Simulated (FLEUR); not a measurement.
# HfS2 (P-3m1) in FLEUR: further runs

The runs below take HfS2 through band structure, equation of state, with LDA, LDA (Perdew-Zunger).

Everything below comes from runs of FLEUR MaX-R8.1 (patched build s14). Logs are shortened: lines on timing, memory, paths and dates and some standing lists are left out, and cuts for length are marked.

**The experiment to reproduce.**

From “Stress-Tuned Optical Transitions in Layered 1T-MX2 (M=Hf, Zr, Sn; X=S, Se) Crystals”, 2022, pmc:9565717, for a bulk crystal of HfS2: band gap 1.96 eV (indirect).

How close the calculation comes is told below.

**1. Starting point**

Symmetry: P-3m1, No. 164, trigonal system. The conventional cell has a = 3.640 Å, b = 3.640 Å, c = 6.056 Å, α = 90.00°, β = 90.00°, γ = 120.00°. Around Hf (site symmetry -3m) lie 6 S at 2.54 Å. S (site symmetry 3m) has 3 Hf at 2.54 Å as nearest neighbours.

The cell is a database's computed one.

**2. Band structure, LDA, spin-orbit coupling, no magnetisation**

The input, inp.xml:

```xml
<?xml version="1.0" encoding="UTF-8" standalone="no"?>
<fleurInput fleurInputVersion="0.39">
   <comment>
      HfS2                                                                                                
   </comment>
   <calculationSetup>
      <cutoffs Kmax="4.32" Gmax="13.4" GmaxXC="13.4" numbands="150"/>
      <scfLoop itmax="60" minDistance="0.00001" maxIterBroyd="15" imix="Anderson" alpha="0.05" precondParam="0.0" spinf="2.0"/>
      <coreElectrons ctail="T" frcor="F" kcrel="0" coretail_lmax="0"/>
      <xcFunctional name="vwn" relativisticCorrections="F"/>
      <magnetism jspins="1"/>
      <soc l_soc="T" theta="0.0" phi="0.0" spav="F"/>
      <expertModes spex="0" secvar="F"/>
      <geometryOptimization l_f="F" forcealpha="1.0" forcemix="BFGS" epsdisp="0.00001" epsforce="0.00001"/>
      <ldaU l_linMix="F" mixParam="0.05" spinf="1.0"/>
   </calculationSetup>
   <cell>
      <bzIntegration valenceElectrons="38.0" mode="hist" fermiSmearingEnergy="0.00183747">
         <kPointListSelection listName="default-1"/>
         <!-- k-points included here -->
         <xi:include xmlns:xi="http://www.w3.org/2001/XInclude" href="kpts.xml"> </xi:include>
      </bzIntegration>
      <!-- symmetry operations included here -->
      <xi:include xmlns:xi="http://www.w3.org/2001/XInclude" href="sym.xml"> </xi:include>
      <bulkLattice scale="1.0">
         <bravaisMatrix>
[... 29 lines left out ...]
            <stateOccupation state="(3p3/2)" spinUp="1.333333" spinDown="1.333333"/>
         </electronConfig>
         <energyParameters s="3" p="3" d="3" f="4"/>
         <lo type="SCLO" l="0" n="3" eDeriv="2"/>
         <lo type="SCLO" l="1" n="3" eDeriv="2"/>
         <lo type="SCLO" l="2" n="3" eDeriv="2"/>
         <lo type="SCLO" l="3" n="4" eDeriv="2"/>
      </species>
   </atomSpecies>
   <atomGroups>
      <atomGroup species="Hafnium (Hf)">
         <relPos label="                   1">.0000000000 .0000000000 .0000000000</relPos>
         <force calculate="T" relaxXYZ="TTT"/>
      </atomGroup>
      <atomGroup species="Sulfur (S)">
         <relPos label="                   2">1.000/3.000 -1.000/3.000 .2360479500</relPos>
         <relPos label="                   3">-1.000/3.000 1.000/3.000 -.2360479500</relPos>
         <force calculate="T" relaxXYZ="TTT"/>
      </atomGroup>
   </atomGroups>
   <output dos="F" band="F" slice="F">
      <checks vchk="F" cdinf="F"/>
      <bandDOS minEnergy="-.5*Htr" maxEnergy="0.5*Htr" sigma="0.015" storeEVData="T"/>
      <vacuumDOS vacdos="F" integ="F" star="F" nstars="0" locx1="0.0" locy1="0.0" locx2="0.0" locy2="0.0" nstm="0" tworkf="0.0"/>
      <unfoldingBand unfoldBand="F" supercellX="1" supercellY="1" supercellZ="1"/>
      <plotting iplot="0" polar="F">
         <plot TwoD="T" vec1="  1.0  0.0  0.0" vec2="  0.0  1.0  0.0" vec3="  0.0  0.0  1.0" zero="  0.0  0.0  0.0" file="plot"/>
      </plotting>
      <chargeDensitySlicing numkpt="0" minEigenval="0.0" maxEigenval="0.0" nnne="0" pallst="F"/>
      <specialOutput eonly="F"/>
      <magneticCircularDichroism mcd="F" energyLo="-10.0" energyUp="0.0"/>
   </output>
  <!-- We include the file relax.xml here to enable relaxations (see documentation) -->
  <xi:include xmlns:xi="http://www.w3.org/2001/XInclude" href="relax.xml"> <xi:fallback/> </xi:include>
</fleurInput>
```

The input, crystal.txt:

```
HfS2
&input cartesian=F /
3.6396641800  0.0000000000  0.0000000000
-1.8198320900  3.1520416411  0.0000000000
0.0000000000  0.0000000000  6.0555624700
1.8897261246
1.0 1.0 1.0

3
72 0.0000000000  0.0000000000  0.0000000000
16 0.3333333333  0.6666666667  0.2360479500
16 0.6666666667  0.3333333333  0.7639520500

&soc 0.0 0.0 /
&kpt div1=6 div2=6 div3=4 gamma=T /
```

The input, inp.xml (bands):

```
<?xml version="1.0" encoding="UTF-8" standalone="no"?>
<fleurInput fleurInputVersion="0.39">
   <comment>
      HfS2                                                                                                
   </comment>
   <calculationSetup>
      <cutoffs Kmax="4.32" Gmax="13.4" GmaxXC="13.4" numbands="150"/>
      <scfLoop itmax="60" minDistance="0.00001" maxIterBroyd="15" imix="Anderson" alpha="0.05" precondParam="0.0" spinf="2.0"/>
      <coreElectrons ctail="T" frcor="F" kcrel="0" coretail_lmax="0"/>
      <xcFunctional name="vwn" relativisticCorrections="F"/>
      <magnetism jspins="1"/>
      <soc l_soc="T" theta="0.0" phi="0.0" spav="F"/>
      <expertModes spex="0" secvar="F"/>
      <geometryOptimization l_f="F" forcealpha="1.0" forcemix="BFGS" epsdisp="0.00001" epsforce="0.00001"/>
      <ldaU l_linMix="F" mixParam="0.05" spinf="1.0"/>
   </calculationSetup>
   <cell>
      <bzIntegration valenceElectrons="38.0" mode="hist" fermiSmearingEnergy="0.00183747">
         <kPointListSelection listName="path-1"/>
         <!-- k-points included here -->
         <xi:include xmlns:xi="http://www.w3.org/2001/XInclude" href="kpts.xml"> </xi:include>
      </bzIntegration>
      <!-- symmetry operations included here -->
      <xi:include xmlns:xi="http://www.w3.org/2001/XInclude" href="sym.xml"> </xi:include>
      <bulkLattice scale="1.0">
         <bravaisMatrix>
[... 30 lines left out ...]
         </electronConfig>
         <energyParameters s="3" p="3" d="3" f="4"/>
         <lo type="SCLO" l="0" n="3" eDeriv="2"/>
         <lo type="SCLO" l="1" n="3" eDeriv="2"/>
         <lo type="SCLO" l="2" n="3" eDeriv="2"/>
         <lo type="SCLO" l="3" n="4" eDeriv="2"/>
      </species>
   </atomSpecies>
   <atomGroups>
      <atomGroup species="Hafnium (Hf)">
         <relPos label="                   1">.0000000000 .0000000000 .0000000000</relPos>
         <force calculate="T" relaxXYZ="TTT"/>
      </atomGroup>
      <atomGroup species="Sulfur (S)">
         <relPos label="                   2">1.000/3.000 -1.000/3.000 .2360479500</relPos>
         <relPos label="                   3">-1.000/3.000 1.000/3.000 -.2360479500</relPos>
         <force calculate="T" relaxXYZ="TTT"/>
      </atomGroup>
   </atomGroups>
   <output dos="F" band="T" slice="F">
      <checks vchk="F" cdinf="F"/>
      <bandDOS minEnergy="-.5*Htr" maxEnergy="0.5*Htr" sigma="0.015" storeEVData="T"/>
      <vacuumDOS vacdos="F" integ="F" star="F" nstars="0" locx1="0.0" locy1="0.0" locx2="0.0" locy2="0.0" nstm="0" tworkf="0.0"/>
      <unfoldingBand unfoldBand="F" supercellX="1" supercellY="1" supercellZ="1"/>
      <plotting iplot="0" polar="F">
         <plot TwoD="T" vec1="  1.0  0.0  0.0" vec2="  0.0  1.0  0.0" vec3="  0.0  0.0  1.0" zero="  0.0  0.0  0.0" file="plot"/>
      </plotting>
      <chargeDensitySlicing numkpt="0" minEigenval="0.0" maxEigenval="0.0" nnne="0" pallst="F"/>
      <specialOutput eonly="F"/>
      <magneticCircularDichroism mcd="F" energyLo="-10.0" energyUp="0.0"/>
   </output>
  <!-- We include the file relax.xml here to enable relaxations (see documentation) -->
  <xi:include xmlns:xi="http://www.w3.org/2001/XInclude" href="relax.xml"> <xi:fallback/> </xi:include>
</fleurInput>
```

Potentials or basis: all-electron, FLAPW.

Started as:

```bash
inpgen -f crystal.txt -profile fastHighL
# inp.xml edited to the form shown
fleur
fleur   # second run, on inp.xml (bands)
```

Log:

```text
Welcome to FLEUR        (www.flapw.de)
      MaX-Release 8.1          (www.max-centre.eu)

 ========== k-point set info ==========
 Selected k-point list: default-1
 k-point list type: mesh
 6 x 6 x 4
 Number of k points: 30

 ------------Calculation Setup---------------------------
 Number of OMP-threads    :            1
 Number of basis functions:          736
 Approximate size of matrices (H+S) per k-point:         0.008 GB
 --------------------------------------------------------
 Iteration:     1   Distance:      10.52016537 me/bohr^3
 Iteration:     2   Distance:       9.38566732 me/bohr^3
 Iteration:     3   Distance:       5.01012093 me/bohr^3
 Iteration:     4   Distance:       3.05857409 me/bohr^3
 Iteration:     5   Distance:       1.98765208 me/bohr^3
 Iteration:     6   Distance:       0.53403746 me/bohr^3
 Iteration:     7   Distance:       0.49502496 me/bohr^3
 Iteration:     8   Distance:       0.22038619 me/bohr^3
 Iteration:     9   Distance:       0.03807982 me/bohr^3
 Iteration:    10   Distance:       0.02549131 me/bohr^3
 Iteration:    11   Distance:       0.00381760 me/bohr^3
 Iteration:    12   Distance:       0.00328438 me/bohr^3
 Iteration:    13   Distance:       0.00026010 me/bohr^3
 Iteration:    14   Distance:       0.00015877 me/bohr^3
 Iteration:    15   Distance:       0.00003077 me/bohr^3
 Iteration:    16   Distance:       0.00002880 me/bohr^3
 Iteration:    17   Distance:       0.00000787 me/bohr^3

 ********************************************************************
 Run finished successfully
 Stop message:
   all done
 ********************************************************************
```

output (bands):

```text
Welcome to FLEUR        (www.flapw.de)
      MaX-Release 8.1          (www.max-centre.eu)

 ========== k-point set info ==========
 Selected k-point list: path-1
 k-point list type: path
 Number of k points: 60

 ------------Calculation Setup---------------------------
 Number of OMP-threads    :            1
 Number of basis functions:          736
 Approximate size of matrices (H+S) per k-point:         0.008 GB
 --------------------------------------------------------
 Fermi energy correction for insulators:
 No automatic correction of the Fermi energy has been performed.

 Note: Band structure data (together with different weights) is also stored in the banddos.hdf file.
       A convenient way of extracting and plotting the data from that file is by making use of the

 ********************************************************************
 Run finished successfully
 Stop message:
   Charge density postprocessing done.
 ********************************************************************
```

out.xml (last iteration):

```text
<iteration numberForCurrentRun="   17" overallNumber="   17">
         <energyParameters units="Htr">
            <atomicEP atomType="1" spin="1" branch="6s" branchLowest="-2.06" branchHighest="1.78" value="0.0469007824"/>
            <atomicEP atomType="1" spin="1" branch="6p" branchLowest="-0.85" branchHighest="2.65" value="0.1821112096"/>
            <atomicEP atomType="1" spin="1" branch="5d" branchLowest="-7.19" branchHighest="0.72" value="0.1952006516"/>
            <atomicEP atomType="1" spin="1" branch="4f" branchLowest="-9.99" branchHighest="-0.24" value="-0.2216083210"/>
            <loAtomicEP atomType="1" spin="1" branch="5s" branchLowest="-18.38" branchHighest="-2.06" value="-2.0856074274"/>
            <loAtomicEP atomType="1" spin="1" branch="5p" branchLowest="-13.49" branchHighest="-0.85" value="-0.9495937709"/>
            <loAtomicEP atomType="1" spin="1" branch="5d" branchLowest="-7.19" branchHighest="0.72" value="0.1913195365"/>
            <loAtomicEP atomType="1" spin="1" branch="4f" branchLowest="-9.99" branchHighest="-0.24" value="-0.2491424177"/>
            <atomicEP atomType="2" spin="1" branch="3s" branchLowest="-7.28" branchHighest="1.00" value="-0.3388913576"/>
            <atomicEP atomType="2" spin="1" branch="3p" branchLowest="-5.28" branchHighest="1.59" value="-0.0783148315"/>
            <atomicEP atomType="2" spin="1" branch="3d" branchLowest="-9.99" branchHighest="2.16" value="0.1460273512"/>
            <atomicEP atomType="2" spin="1" branch="4f" branchLowest="-9.99" branchHighest="5.20" value="0.3127424852"/>
            <loAtomicEP atomType="2" spin="1" branch="3s" branchLowest="-7.28" branchHighest="1.00" value="-0.3388913576"/>
            <loAtomicEP atomType="2" spin="1" branch="3p" branchLowest="-5.28" branchHighest="1.59" value="-0.0786947313"/>
            <loAtomicEP atomType="2" spin="1" branch="3d" branchLowest="-9.99" branchHighest="2.16" value="0.1460240649"/>
            <loAtomicEP atomType="2" spin="1" branch="4f" branchLowest="-9.99" branchHighest="5.20" value="0.3127412688"/>
         </energyParameters>
         <eigenvalues>
            <eigenvaluesAt spin="1" ikpt="1" k_x="0.00000000" k_y="0.00000000" k_z="0.00000000">
                      -2.0857634542       -2.0857634542       -1.1068603551       -1.1068603551       -0.8512978845
                      -0.8512978845       -0.8477472944       -0.8477472944       -0.2864061867       -0.2864061867
                      -0.2857506977       -0.2857506977       -0.2854704457       -0.2854704457       -0.2844969836
                      -0.2844969836       -0.2317636241       -0.2317636241       -0.2218501713       -0.2218501713
                      -0.2213477291       -0.2213477291       -0.2213071079       -0.2213071079       -0.2106150991
                      -0.2106150991        0.0227195374        0.0227195374        0.0892696914        0.0892696914
[... 252 lines left out ...]
            <totalCharge value="38.0000000000"/>
         </valenceDensity>
         <coreStates atomType="     1" atomicNumber=" 72" spin="1" kinEnergy="  16333.6896216488" eigValSum="  -9224.0254267824" lostElectrons=" 0.000002">
            <state n="1" l="0" j="0.5" energy="-2393.6845143249" weight="1.0000000000"/>
            <state n="2" l="0" j="0.5" energy="-408.8438739583" weight="1.0000000000"/>
            <state n="2" l="1" j="0.5" energy="-390.5706673964" weight="1.0000000000"/>
            <state n="2" l="1" j="1.5" energy="-346.8154117481" weight="2.0000000000"/>
            <state n="3" l="0" j="0.5" energy="-92.8449503794" weight="1.0000000000"/>
            <state n="3" l="1" j="0.5" energy="-84.7303972176" weight="1.0000000000"/>
            <state n="3" l="1" j="1.5" energy="-75.3558573882" weight="2.0000000000"/>
            <state n="4" l="0" j="0.5" energy="-18.3809945811" weight="1.0000000000"/>
            <state n="3" l="2" j="1.5" energy="-61.5800401142" weight="2.0000000000"/>
            <state n="3" l="2" j="2.5" energy="-59.5337773266" weight="3.0000000000"/>
            <state n="4" l="1" j="0.5" energy="-15.0579425377" weight="1.0000000000"/>
            <state n="4" l="1" j="1.5" energy="-12.9041153386" weight="2.0000000000"/>
            <state n="4" l="2" j="1.5" energy="-7.4341053623" weight="2.0000000000"/>
            <state n="4" l="2" j="2.5" energy="-7.0396603712" weight="3.0000000000"/>
         </coreStates>
         <coreStates atomType="     2" atomicNumber=" 16" spin="1" kinEnergy="    385.7524527920" eigValSum="   -221.5156196675" lostElectrons=" 0.000730">
            <state n="1" l="0" j="0.5" energy="-87.6160125774" weight="1.0000000000"/>
            <state n="2" l="0" j="0.5" energy="-7.2821858967" weight="1.0000000000"/>
            <state n="2" l="1" j="0.5" energy="-5.3173746936" weight="1.0000000000"/>
            <state n="2" l="1" j="1.5" energy="-5.2711183330" weight="2.0000000000"/>
         </coreStates>
         <allElectronCharges>
            <spinDependentCharge spin="1" total="104.0000000" interstitial="7.2917342" mtSpheres="96.7082658"/>
            <totalCharge value="103.9999999927"/>
         </allElectronCharges>
         <totalEnergy                                    value="   -15885.0661426389" units="Htr">
            <sumOfEigenvalues                            value="    -9680.0530616613">
               <coreElectrons value="-9667.0566661174"/>
               <valenceElectrons value="-12.9963955439"/>
            </sumOfEigenvalues>
            <densityCoulombPotentialIntegral value="-26890.8448734899"/>
            <densityEffectivePotentialIntegral value="-27354.7277845687"/>
            <chargeDenXCDenIntegral value="-349.7076961172"/>
            <FockExchangeEnergyValence value="0.0000000000"/>
            <FockExchangeEnergyCore value="0.0000000000"/>
            <atomTypeDependentContributions atomType="1">
               <electronNucleiInteractionDifferentMTs value="18773.2122626430"/>
               <MadelungTerm value="-33.9185178051"/>
            </atomTypeDependentContributions>
            <atomTypeDependentContributions atomType="2">
               <electronNucleiInteractionDifferentMTs value="934.5447492993"/>
               <MadelungTerm value="-22.9352029367"/>
            </atomTypeDependentContributions>
            <tkbTimesEntropy value="0.0000000000"/>
            <freeEnergy value="-15885.0661426389"/>
            <extrapolationTo0K value="-15885.0661426389"/>
         </totalEnergy>
         <densityConvergence units="me/bohr^3">
            <chargeDensity spin="1" distance="0.0000078670"/>
         </densityConvergence>
      </iteration>
```

It took 3.5 min on 1 thread of Intel Xeon Platinum 8259CL at 2.50GHz (Skylake/Cascade Lake), shared host; peak memory 0.16 GiB.

Results:

* Free energy: -432254.6704 eV
* Band gap on the k mesh: 0.96 eV, indirect (least direct gap 1.74 eV)
* Band gap along the path: 0.96 eV, indirect (least direct gap 1.74 eV)
* Valence electrons inside the program's atomic spheres: Hf 23.89; S 3.41 (radii Hf 2.59, S 1.85 bohr)

Levels at the corners of the path, in eV from the valence-band top:
| point | band 36 | band 37 | band 38 | band 39 | band 40 | band 41 |
| --- | --- | --- | --- | --- | --- | --- |
| Γ | -0.05 | 0.00 | 0.00 | 1.74 | 1.74 | 1.79 |
| M | -1.84 | -1.25 | -1.25 | 1.11 | 1.11 | 3.66 |
| K | -2.09 | -1.66 | -1.66 | 2.35 | 2.35 | 3.40 |
| Γ | -0.05 | 0.00 | 0.00 | 1.74 | 1.74 | 1.79 |
| A | -0.23 | -0.09 | -0.09 | 1.73 | 1.73 | 1.76 |
| L | -1.15 | -0.88 | -0.88 | 0.96 | 0.96 | 3.68 |
| H | -1.84 | -1.83 | -1.83 | 2.51 | 2.51 | 3.11 |
| A | -0.23 | -0.09 | -0.09 | 1.73 | 1.73 | 1.76 |
| L | -1.15 | -0.88 | -0.88 | 0.96 | 0.96 | 3.68 |
| M | -1.84 | -1.25 | -1.25 | 1.11 | 1.11 | 3.66 |
| K | -2.09 | -1.66 | -1.66 | 2.35 | 2.35 | 3.40 |
| H | -1.84 | -1.83 | -1.83 | 2.51 | 2.51 | 3.11 |

Core levels (eV from the Fermi level):
```
atom                                                                                                                                                                                                          levels
1 Hf  1s1/2 -65140.8, 2s1/2 -11130.5, 2p1/2 -10633.3, 2p3/2 -9442.6, 3s1/2 -2531.7, 3p1/2 -2310.9, 3p3/2 -2055.8, 4s1/2 -505.5, 3d3/2 -1681.0, 3d5/2 -1625.3, 4p1/2 -415.0, 4p3/2 -356.4, 4d3/2 -207.6, 4d5/2 -196.9
 2 S                                                                                                                                                         1s1/2 -2389.5, 2s1/2 -203.5, 2p1/2 -150.0, 2p3/2 -148.7
 3 S                                                                                                                                                         1s1/2 -2389.5, 2s1/2 -203.5, 2p1/2 -150.0, 2p3/2 -148.7
```

Caveat: spin-orbit coupling is added in second variation on a limited number of bands.

(Continued in part 2 of 2.)
